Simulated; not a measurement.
# ZrZnN₂ under strains and displacements

Method: DFT PBEsol, scalar-relativistic, plane waves, PAW.

Settings: cutoff 420 eV, Γ-centred mesh 9×9×6 on the computed 4-atom cell, Gaussian smearing of 0.02 eV; no spin polarisation.

Reference cell:

```xyz
4
Lattice="3.2813 0.0000 0.0000 -1.6406 2.8417 0.0000 0.0000 0.0000 5.2823" Properties=species:S:1:pos:R:3 pbc="T T T"
Zr    0.0000    0.0000    0.0113
Zn    1.6406    0.9472    2.3772
N     0.0000    1.8944    1.3760
N     1.6406    0.9472    4.3173
```

Each variant moves atoms of this cell by the vectors given, if any (Å), and then applies a symmetric strain (tensor components, Cartesian axes). The reference cell isn't relaxed at this level. Energies are per atom at zero smearing, counted from the lowest variant. Pressure is positive in compression.

1. strain (xx yy zz yz xz xy, %) 0.62 0.62 -2.38 0.00 0.00 0.00; moves: Zr1 (0.000, 0.000, -0.298); Zn2 (0.000, 0.000, -0.072); N3 (0.000, 0.000, -0.024); N4 (0.000, 0.000, 0.394)
2. strain (xx yy zz yz xz xy, %) -3.01 -3.01 5.99 0.00 0.00 0.00; moves: Zr1 (0.000, 0.000, -0.012); Zn2 (0.000, 0.000, 0.013); N3 (0.000, 0.000, 0.040); N4 (0.000, 0.000, -0.041)
3. strain (xx yy zz yz xz xy, %) -5.46 -5.46 3.54 0.00 0.00 0.00; moves: Zr1 (0.000, 0.000, 0.146); Zn2 (0.000, 0.000, -0.052); N3 (0.000, 0.000, 0.286); N4 (0.000, 0.000, -0.380)
4. strain (xx yy zz yz xz xy, %) -4.84 -4.84 -1.84 0.00 0.00 0.00; moves: Zr1 (0.000, 0.000, 0.026); Zn2 (0.000, 0.000, -0.019); N3 (0.000, 0.000, -0.039); N4 (0.000, 0.000, 0.032)
5. strain (xx yy zz yz xz xy, %) -0.51 -0.56 -0.45 -0.26 -0.20 0.50; moves: Zr1 (0.047, -0.010, 0.018); Zn2 (-0.021, -0.021, 0.021); N3 (0.048, 0.004, 0.003); N4 (-0.074, 0.027, -0.042)
6. strain (xx yy zz yz xz xy, %) 4.45 5.53 3.79 -0.15 -0.76 -1.00; moves: Zr1 (0.128, 0.077, -0.027); Zn2 (-0.045, 0.035, -0.068); N3 (0.003, -0.216, 0.321); N4 (-0.086, 0.104, -0.226)

```
variant  ΔE (meV/atom) P (GPa) largest force (eV/Å) gap on mesh (eV) space group
      1          532.4    16.14                  5.17              0.94         P3m1
      2              ?        ?                     ?                 ?            ?
      3          746.9    12.19                 10.30                 0         P3m1
      4           95.7    27.32                  2.14              2.21         P3m1
      5            0.0    -0.94                  1.20              1.72           P1
      6              ?        ?                     ?                 ?            ?
```

Question: Give the withheld rows.

Answer:
```
variant  ΔE (meV/atom) P (GPa) largest force (eV/Å) gap on mesh (eV) space group
      2           48.8    -3.07                  0.88              1.36         P3m1
      6          500.7   -19.49                  5.00              0.61           P1
```

An odd mesh misses points on the zone edge, so a gap read on it can be too wide. The smearing is narrow for a metal on this mesh.

Cost: 6 timed runs behind this (PBEsol single point; inputs of 4 atoms) needed 7.3 to 43 s of wall time each (median 8.5 s), on one thread (processor not recorded). Launch command: `dft run input.yaml --threads 1 --pin off --max-ram 1331MiB --backend cpu --events-out ev --progress --plain --runs-dir out`. The program was a development build.
